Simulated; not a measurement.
# Al2Te5: convergence and cost

The task, for Al2Te5: see how the level of the exchange-correlation grid moves the results, then see how the ratio of density to wavefunction cutoff moves the results.

Program: an electronic-structure code. Level of theory: DFT PBE, scalar-relativistic, plane waves, PAW. These are calculated values, not measurements.

## Step 1: The system as given

Symmetry: C2/m, No. 12, monoclinic system. Conventional cell: a = 14.088 Å, b = 4.189 Å, c = 10.251 Å, α = 90.00°, β = 127.41°, γ = 90.00°. Around Al (site symmetry m) lie 4 Te at 2.57 to 2.69 Å. Around Te (site symmetry m) lie 1 Al at 2.57 Å. Te (site symmetry 2/m) is surrounded by 4 Te at 3.03 Å. Around Te (site symmetry m) lie 3 Al at 2.67 to 2.69 Å.

Coordinates:

```
Al Te
1.0
     7.04415   -2.09454    0.00000
     7.04415    2.09454    0.00000
    -6.22791    0.00000    8.14259
Al Te
2 5
Direct
  0.37050 0.37050 0.59811
  0.62950 0.62950 0.40189
  0.58146 0.58146 0.87375
  0.41854 0.41854 0.12625
  0.00000 0.00000 0.00000
  0.18148 0.18148 0.59993
  0.81852 0.81852 0.40007
```

Source of the structure: the Materials Project (structure only). It is taken as it stands there.

## Step 2: The base run, which the others are set against

input.yaml

```yaml
crystal:
  lattice:
    - [7.0441548932, -2.0945444797, 0.0]
    - [7.0441548932, 2.0945444797, 0.0]
    - [-6.227909045, 0.0, 8.1425888418]
  atoms:
    - { symbol: Al, position: [0.37049554, 0.37049554, 0.59810599] }
    - { symbol: Al, position: [0.62950446, 0.62950446, 0.40189401] }
    - { symbol: Te, position: [0.58145532, 0.58145532, 0.87374735] }
    - { symbol: Te, position: [0.41854468, 0.41854468, 0.12625265] }
    - { symbol: Te, position: [0.0, 0.0, 0.0] }
    - { symbol: Te, position: [0.18147808, 0.18147808, 0.59993166] }
    - { symbol: Te, position: [0.81852192, 0.81852192, 0.40006834] }
basis:
  ecutwfc: 420
kpoints:
  mp_grid: { grid: [8, 8, 4] }
hamiltonian:
  xc: pbe
scf:
  occupations: { method: gaussian, width: 0.02 }
output:
  forces: true
  stress: true
  eigenvalues: true
  populations: true
```

It was run beforehand and gave: -5139.5842 eV/atom at zero smearing, pressure 0.78 GPa, largest force 0.175 eV/Å, gap on the mesh 0.99 eV, in 7 SCF cycles and 62 s.

## Step 3: Level of the exchange-correlation grid set to 1

Changes to input.yaml since step 2:

```diff
@@ -15,2 +15,3 @@
   ecutwfc: 420
+  xc_grid: 1
 kpoints:
@@ -25,2 +26 @@
   eigenvalues: true
-  populations: true
```

Log (excerpt; [...] marks lines left out):

```text
Warning: RAYON_NUM_THREADS=2 ignored (pool sized by the plan → 2); use --threads N
[...]
Pseudopotentials: kind: paw
Pseudopotential: Al, paw, valence charge 3, recommended cutoff 420 eV (normal), Al.paw
Pseudopotential: Te, paw, valence charge 16, recommended cutoff 420 eV (normal), Te.paw
Functional definition: PBE
[...]
Crystal: 7 atoms, lattice volume = 240.276 Å³
Basis set: ecut = 420 eV, 4677 PW (Γ), FFT grids on a1−a2, a2, a1+a3
Bands: 52, of which v1, the nominal top of the filled ones, is band 43 counted from 1 (42 counted from 0)
Symmetry: 4 space group operations
Space group: C2/m (ITA 12), of the structure as read, at distance tolerance 6.2e-5 Å
k-points: 78 of 256
[...]
SCF iter   1: F=—  HF=-35977.089728 eV  |F-HF|=—  |Δ(HF+E_count)|=         —  Δρ=1.41e-3  dr2=7.31e-3  ethr=1.77e-3  ⟨swp⟩=8.2  Hψ=17025  notcnv=0  defer=3
[...]
SCF iter   7: F=-35977.089155 eV  HF=-35977.089155 eV  |F-HF|=1.98e-8  |Δ(HF+E_count)|=   1.58e-7  Δρ=2.66e-6  dr2=2.90e-8  ethr=1.16e-10  ⟨swp⟩=11.4  Hψ=17165  notcnv=0
[...]
SCF converged after 7 iterations
Free energy (F): -35977.089155 eV
[...]
E sigma→0 (E₀):  -35977.089155 eV
Fermi energy:    6.688089 eV
[...]
--- Forces (eV/Å), atoms counted from 1 ---
  atom   1  Al    -0.04590190     0.00000000    -0.00004240
  atom   2  Al     0.04590190     0.00000000     0.00004240
  atom   3  Te     0.09972390     0.00000000     0.11773419
  atom   4  Te    -0.09972390     0.00000000    -0.11773419
  atom   5  Te     0.00000000     0.00000000     0.00000000
  atom   6  Te    -0.12175234     0.00000000     0.12529587
  atom   7  Te     0.12175234     0.00000000    -0.12529587
[...]
--- Stress (GPa, compression-positive) ---
        0.912419       0.000000       0.094155
        0.000000       0.583087       0.000000
        0.094157       0.000000       0.846034
  P = ⅓ Tr σ = 0.7805 GPa (7.805 kbar)
--- Band table (eV; the first three rows and the last of 78) ---
[...]
```

Wall time 52 s (2 threads of an Arm CPU, shared host); peak memory 0.95 GiB.

This run gives -5139.5842 eV/atom at zero smearing, pressure 0.78 GPa, largest force 0.175 eV/Å and a gap of 0.99 eV on the mesh.

## Step 4: Level of the exchange-correlation grid set to 2

Changes to input.yaml since step 3:

```diff
@@ -15,3 +15,3 @@
   ecutwfc: 420
-  xc_grid: 1
+  xc_grid: 2
 kpoints:
```

Log (excerpt; [...] marks lines left out):

```text
Warning: RAYON_NUM_THREADS=2 ignored (pool sized by the plan → 2); use --threads N
[...]
[... 4 set-up lines as earlier in the session ...]
[...]
Crystal: 7 atoms, lattice volume = 240.276 Å³
Basis set: ecut = 420 eV, 4677 PW (Γ), FFT grids on a1−a2, a2, a1+a3, exchange–correlation on 60×100×120 points (8 copies of the dense FFT grid, shifted against one another)
Bands: 52, of which v1, the nominal top of the filled ones, is band 43 counted from 1 (42 counted from 0)
[... 2 set-up lines as earlier in the session ...]
k-points: 78 of 256
[...]
SCF iter   1: F=—  HF=-35977.089672 eV  |F-HF|=—  |Δ(HF+E_count)|=         —  Δρ=1.41e-3  dr2=7.31e-3  ethr=1.77e-3  ⟨swp⟩=8.2  Hψ=17025  notcnv=0  defer=3
[...]
SCF iter   7: F=-35977.089067 eV  HF=-35977.089067 eV  |F-HF|=2.00e-8  |Δ(HF+E_count)|=   1.59e-7  Δρ=2.68e-6  dr2=2.94e-8  ethr=1.16e-10  ⟨swp⟩=11.4  Hψ=17173  notcnv=0
[...]
SCF converged after 7 iterations
Free energy (F): -35977.089067 eV
[...]
E sigma→0 (E₀):  -35977.089067 eV
Fermi energy:    6.688097 eV
[...]
--- Forces (eV/Å), atoms counted from 1 ---
  atom   1  Al    -0.04699459     0.00000000     0.00023869
  atom   2  Al     0.04699459     0.00000000    -0.00023869
  atom   3  Te     0.09966075     0.00000000     0.11775406
  atom   4  Te    -0.09966075     0.00000000    -0.11775406
  atom   5  Te     0.00000000     0.00000000     0.00000000
  atom   6  Te    -0.12190573     0.00000000     0.12529286
  atom   7  Te     0.12190573     0.00000000    -0.12529286
[...]
--- Stress (GPa, compression-positive) ---
        0.911515       0.000000       0.094195
        0.000000       0.582621       0.000000
        0.094196       0.000000       0.845870
  P = ⅓ Tr σ = 0.7800 GPa (7.800 kbar)
--- Band table (eV; the first three rows and the last of 78) ---
[...]
```

Wall time 54 s (2 threads of an Arm CPU, shared host); peak memory 0.98 GiB.

Read-out: -5139.5842 eV/atom at zero smearing, pressure 0.78 GPa, largest force 0.175 eV/Å and a gap of 0.99 eV on the mesh.

## Step 5: Level of the exchange-correlation grid: 3

Changes to input.yaml since step 4:

```diff
@@ -15,3 +15,3 @@
   ecutwfc: 420
-  xc_grid: 2
+  xc_grid: 3
 kpoints:
```

Log (excerpt; [...] marks lines left out):

```text
Warning: RAYON_NUM_THREADS=2 ignored (pool sized by the plan → 2); use --threads N
[...]
[... 4 set-up lines as earlier in the session ...]
[...]
Crystal: 7 atoms, lattice volume = 240.276 Å³
Basis set: ecut = 420 eV, 4677 PW (Γ), FFT grids on a1−a2, a2, a1+a3, exchange–correlation on 90×150×180 points (27 copies of the dense FFT grid, shifted against one another)
Bands: 52, of which v1, the nominal top of the filled ones, is band 43 counted from 1 (42 counted from 0)
[... 2 set-up lines as earlier in the session ...]
k-points: 78 of 256
[...]
SCF iter   1: F=—  HF=-35977.089641 eV  |F-HF|=—  |Δ(HF+E_count)|=         —  Δρ=1.41e-3  dr2=7.31e-3  ethr=1.77e-3  ⟨swp⟩=8.2  Hψ=17025  notcnv=0  defer=3
[...]
SCF iter   7: F=-35977.089070 eV  HF=-35977.089070 eV  |F-HF|=2.01e-8  |Δ(HF+E_count)|=   1.60e-7  Δρ=2.67e-6  dr2=2.91e-8  ethr=1.16e-10  ⟨swp⟩=11.4  Hψ=17164  notcnv=0
[...]
SCF converged after 7 iterations
Free energy (F): -35977.089070 eV
[...]
E sigma→0 (E₀):  -35977.089070 eV
Fermi energy:    6.688097 eV
[...]
--- Forces (eV/Å), atoms counted from 1 ---
  atom   1  Al    -0.04699505     0.00000000     0.00023815
  atom   2  Al     0.04699505     0.00000000    -0.00023815
  atom   3  Te     0.09966068     0.00000000     0.11775458
  atom   4  Te    -0.09966068     0.00000000    -0.11775458
  atom   5  Te     0.00000000     0.00000000     0.00000000
  atom   6  Te    -0.12190694     0.00000000     0.12529281
  atom   7  Te     0.12190694     0.00000000    -0.12529281
[...]
--- Stress (GPa, compression-positive) ---
        0.911519       0.000000       0.094197
        0.000000       0.582622       0.000000
        0.094198       0.000000       0.845875
  P = ⅓ Tr σ = 0.7800 GPa (7.800 kbar)
--- Band table (eV; the first three rows and the last of 78) ---
[...]
```

It took 52 s on 2 threads of an Arm CPU, shared host; peak memory 1 GiB.

Result: -5139.5842 eV/atom at zero smearing, pressure 0.78 GPa, largest force 0.175 eV/Å and a gap of 0.99 eV on the mesh.

## Step 6: Level of the exchange-correlation grid set to 4

Changes to input.yaml since step 5:

```diff
@@ -15,3 +15,3 @@
   ecutwfc: 420
-  xc_grid: 3
+  xc_grid: 4
 kpoints:
```

Log (excerpt; [...] marks lines left out):

```text
Warning: RAYON_NUM_THREADS=2 ignored (pool sized by the plan → 2); use --threads N
[...]
[... 4 set-up lines as earlier in the session ...]
[...]
Crystal: 7 atoms, lattice volume = 240.276 Å³
Basis set: ecut = 420 eV, 4677 PW (Γ), FFT grids on a1−a2, a2, a1+a3, exchange–correlation on 120×200×240 points (64 copies of the dense FFT grid, shifted against one another)
Bands: 52, of which v1, the nominal top of the filled ones, is band 43 counted from 1 (42 counted from 0)
[... 2 set-up lines as earlier in the session ...]
k-points: 78 of 256
[...]
SCF iter   1: F=—  HF=-35977.089641 eV  |F-HF|=—  |Δ(HF+E_count)|=         —  Δρ=1.41e-3  dr2=7.31e-3  ethr=1.77e-3  ⟨swp⟩=8.2  Hψ=17025  notcnv=0  defer=3
[...]
SCF iter   7: F=-35977.089070 eV  HF=-35977.089070 eV  |F-HF|=1.99e-8  |Δ(HF+E_count)|=   1.59e-7  Δρ=2.66e-6  dr2=2.91e-8  ethr=1.16e-10  ⟨swp⟩=11.4  Hψ=17161  notcnv=0
[...]
SCF converged after 7 iterations
Free energy (F): -35977.089070 eV
[...]
E sigma→0 (E₀):  -35977.089070 eV
Fermi energy:    6.688097 eV
[...]
--- Forces (eV/Å), atoms counted from 1 ---
  atom   1  Al    -0.04699500     0.00000000     0.00023816
  atom   2  Al     0.04699500     0.00000000    -0.00023816
  atom   3  Te     0.09966065     0.00000000     0.11775456
  atom   4  Te    -0.09966065     0.00000000    -0.11775456
  atom   5  Te     0.00000000     0.00000000     0.00000000
  atom   6  Te    -0.12190692     0.00000000     0.12529278
  atom   7  Te     0.12190692     0.00000000    -0.12529278
[...]
--- Stress (GPa, compression-positive) ---
        0.911519       0.000000       0.094196
        0.000000       0.582623       0.000000
        0.094198       0.000000       0.845875
  P = ⅓ Tr σ = 0.7800 GPa (7.800 kbar)
--- Band table (eV; the first three rows and the last of 78) ---
[...]
```

Wall time 53 s (2 threads of an Arm CPU, shared host); peak memory 1.1 GiB.

Read-out: -5139.5842 eV/atom at zero smearing, pressure 0.78 GPa, largest force 0.175 eV/Å and a gap of 0.99 eV on the mesh.

## Step 7: What the level of the exchange-correlation grid changes

Energies are per atom, extrapolated to zero smearing, and count from the run at 4. Pressure is positive in compression.

```
level  ΔE (meV/atom)  pressure (GPa)  largest change of a force component (eV/Å)  gap on the mesh (eV)  SCF cycles  CPU time
    1          -0.01            0.78                                       0.001                 0.990           7   1.7 min
    2           0.00            0.78                                       0.000                 0.990           7   1.8 min
    3           0.00            0.78                                       0.000                 0.990           7   1.7 min
    4           0.00            0.78                                       0.000                 0.990           7   1.7 min
```

The times were taken beside other jobs on the same host; read them as orders of magnitude.

## Step 8: Ratio of density to wavefunction cutoff set to 2

Changes to input.yaml since step 6:

```diff
@@ -15,3 +15,3 @@
   ecutwfc: 420
-  xc_grid: 4
+  ecutrho_ratio: 2
 kpoints:
```

Log (excerpt; [...] marks lines left out):

```text
Warning: basis.ecutrho_ratio = 2 (ecutrho = 840 eV) is below the records' recommended 1680 eV
settings of this run that can trade accuracy for cost: basis.ecutrho_ratio < 4. Do not mix this run's numbers with those of runs without the same settings; the input reference describes each key
Warning: RAYON_NUM_THREADS=2 ignored (pool sized by the plan → 2); use --threads N
[...]
[... 4 set-up lines as earlier in the session ...]
[...]
Crystal: 7 atoms, lattice volume = 240.276 Å³
Basis set: ecut = 420 eV, 4677 PW (Γ), FFT grids on a1−a2, a2, a1+a3, exchange–correlation on 48×96×96 points (8 copies of the dense FFT grid, shifted against one another)
Bands: 52, of which v1, the nominal top of the filled ones, is band 43 counted from 1 (42 counted from 0)
[...]
SCF converged after 7 iterations
Free energy (F): -35977.086798 eV
[...]
E sigma→0 (E₀):  -35977.086798 eV
Fermi energy:    6.688152 eV
[...]
--- Forces (eV/Å), atoms counted from 1 ---
  atom   1  Al    -0.04706939     0.00000000     0.00017331
  atom   2  Al     0.04706939     0.00000000    -0.00017331
  atom   3  Te     0.09842983     0.00000000     0.11733185
  atom   4  Te    -0.09842983     0.00000000    -0.11733185
  atom   5  Te     0.00000000     0.00000000     0.00000000
  atom   6  Te    -0.12157532     0.00000000     0.12374411
  atom   7  Te     0.12157532     0.00000000    -0.12374411
[...]
--- Stress (GPa, compression-positive) ---
        0.897712       0.000000       0.094412
        0.000000       0.567310       0.000000
        0.094413       0.000000       0.830604
  P = ⅓ Tr σ = 0.7652 GPa (7.652 kbar)
--- Band table (eV; the first three rows and the last of 78) ---
[...]
settings of this run that can trade accuracy for cost: basis.ecutrho_ratio < 4. Do not mix this run's numbers with those of runs without the same settings; the input reference describes each key
```

Wall time 79 s (2 threads of an Arm CPU, shared host); peak memory 1 GiB.

Read-out: -5139.5838 eV/atom at zero smearing, pressure 0.77 GPa, largest force 0.173 eV/Å and a gap of 0.99 eV on the mesh. The log warns that the cutoff lies under the recommended one.

## Step 9: Ratio of density to wavefunction cutoff set to 3

Changes to input.yaml since step 8:

```diff
@@ -15,3 +15,3 @@
   ecutwfc: 420
-  ecutrho_ratio: 2
+  ecutrho_ratio: 3
 kpoints:
```

Log (excerpt; [...] marks lines left out):

```text
Warning: basis.ecutrho_ratio = 3 (ecutrho = 1260 eV) is below the records' recommended 1680 eV
settings of this run that can trade accuracy for cost: basis.ecutrho_ratio < 4. Do not mix this run's numbers with those of runs without the same settings; the input reference describes each key
Warning: RAYON_NUM_THREADS=2 ignored (pool sized by the plan → 2); use --threads N
[...]
[... 4 set-up lines as earlier in the session ...]
[...]
Crystal: 7 atoms, lattice volume = 240.276 Å³
Basis set: ecut = 420 eV, 4677 PW (Γ), FFT grids on a1−a2, a2, a1+a3, exchange–correlation on 60×96×108 points (8 copies of the dense FFT grid, shifted against one another)
Bands: 52, of which v1, the nominal top of the filled ones, is band 43 counted from 1 (42 counted from 0)
[...]
SCF converged after 7 iterations
Free energy (F): -35977.089100 eV
[...]
E sigma→0 (E₀):  -35977.089100 eV
Fermi energy:    6.688097 eV
[...]
--- Forces (eV/Å), atoms counted from 1 ---
  atom   1  Al    -0.04699516     0.00000000     0.00023824
  atom   2  Al     0.04699516     0.00000000    -0.00023824
  atom   3  Te     0.09966891     0.00000000     0.11775854
  atom   4  Te    -0.09966891     0.00000000    -0.11775854
  atom   5  Te     0.00000000     0.00000000     0.00000000
  atom   6  Te    -0.12190670     0.00000000     0.12529185
  atom   7  Te     0.12190670     0.00000000    -0.12529185
[...]
--- Stress (GPa, compression-positive) ---
        0.911768       0.000000       0.094195
        0.000000       0.582878       0.000000
        0.094197       0.000000       0.846117
  P = ⅓ Tr σ = 0.7803 GPa (7.803 kbar)
--- Band table (eV; the first three rows and the last of 78) ---
[...]
settings of this run that can trade accuracy for cost: basis.ecutrho_ratio < 4. Do not mix this run's numbers with those of runs without the same settings; the input reference describes each key
```

Wall time 75 s (2 threads of an Arm CPU, shared host); peak memory 1.1 GiB.

Read-out: -5139.5842 eV/atom at zero smearing, pressure 0.78 GPa, largest force 0.175 eV/Å and a gap of 0.99 eV on the mesh. The log warns that the cutoff lies under the recommended one.

## Step 10: Ratio of density to wavefunction cutoff set to 9

Changes to input.yaml since step 9:

```diff
@@ -15,3 +15,3 @@
   ecutwfc: 420
-  ecutrho_ratio: 3
+  ecutrho_ratio: 9
 kpoints:
```

Log (excerpt; [...] marks lines left out):

```text
Warning: RAYON_NUM_THREADS=2 ignored (pool sized by the plan → 2); use --threads N
[...]
[... 4 set-up lines as earlier in the session ...]
[...]
Crystal: 7 atoms, lattice volume = 240.276 Å³
Basis set: ecut = 420 eV, 4677 PW (Γ), FFT grids on a1−a2, a2, a1+a3, exchange–correlation on 90×150×180 points (8 copies of the dense FFT grid, shifted against one another)
Bands: 52, of which v1, the nominal top of the filled ones, is band 43 counted from 1 (42 counted from 0)
[... 2 set-up lines as earlier in the session ...]
k-points: 78 of 256
[...]
SCF iter   1: F=—  HF=-35977.089796 eV  |F-HF|=—  |Δ(HF+E_count)|=         —  Δρ=1.43e-3  dr2=7.31e-3  ethr=1.77e-3  ⟨swp⟩=8.2  Hψ=17038  notcnv=0  defer=3
[...]
SCF iter   7: F=-35977.089058 eV  HF=-35977.089058 eV  |F-HF|=1.98e-8  |Δ(HF+E_count)|=   1.58e-7  Δρ=2.66e-6  dr2=2.91e-8  ethr=1.16e-10  ⟨swp⟩=11.4  Hψ=17164  notcnv=0
[...]
SCF converged after 7 iterations
Free energy (F): -35977.089058 eV
[...]
E sigma→0 (E₀):  -35977.089058 eV
Fermi energy:    6.688097 eV
[...]
--- Forces (eV/Å), atoms counted from 1 ---
  atom   1  Al    -0.04699477     0.00000000     0.00023812
  atom   2  Al     0.04699477     0.00000000    -0.00023812
  atom   3  Te     0.09966173     0.00000000     0.11775354
  atom   4  Te    -0.09966173     0.00000000    -0.11775354
  atom   5  Te     0.00000000     0.00000000     0.00000000
  atom   6  Te    -0.12190653     0.00000000     0.12529142
  atom   7  Te     0.12190653     0.00000000    -0.12529142
[...]
--- Stress (GPa, compression-positive) ---
        0.911521       0.000000       0.094197
        0.000000       0.582623       0.000000
        0.094198       0.000000       0.845875
  P = ⅓ Tr σ = 0.7800 GPa (7.800 kbar)
--- Band table (eV; the first three rows and the last of 78) ---
[...]
```

It took 54 s on 2 threads of an Arm CPU, shared host; peak memory 1.2 GiB.

This run gives -5139.5842 eV/atom at zero smearing, pressure 0.78 GPa, largest force 0.175 eV/Å and a gap of 0.99 eV on the mesh.

## Step 11: Summary: the ratio of density to wavefunction cutoff

Energies are per atom, extrapolated to zero smearing, and count from the run at 9. Pressure is positive in compression.

| ratio | ΔE (meV/atom) | pressure (GPa) | largest change of a force component (eV/Å) | gap on the mesh (eV) | SCF cycles | CPU time |
| --- | --- | --- | --- | --- | --- | --- |
| 2 | 0.32 | 0.77 | 0.002 | 0.990 | 7 | 2.6 min |
| 3 | -0.01 | 0.78 | 0.000 | 0.990 | 7 | 2.5 min |
| 9 | 0.00 | 0.78 | 0.000 | 0.990 | 7 | 1.8 min |

Times: CPU seconds on a shared machine, a rough guide.

## Step 12: Outcome

| quantity | value |
| --- | --- |
| level of the exchange-correlation grid: within 10 and 1 meV/atom of 4 from | 1; 1 |
| ratio of density to wavefunction cutoff: within 10 and 1 meV/atom of 9 from | 2; 2 |

**Reading.** The level of the exchange-correlation grid hardly matters here: all runs agree within 0.01 meV/atom. The ratio of density to wavefunction cutoff hardly matters here: all runs agree within 0.32 meV/atom. Spin-orbit coupling is left out, which matters for the bands of Te. In some runs cutoff or mesh lie under the advised values, so their numbers carry a basis error.
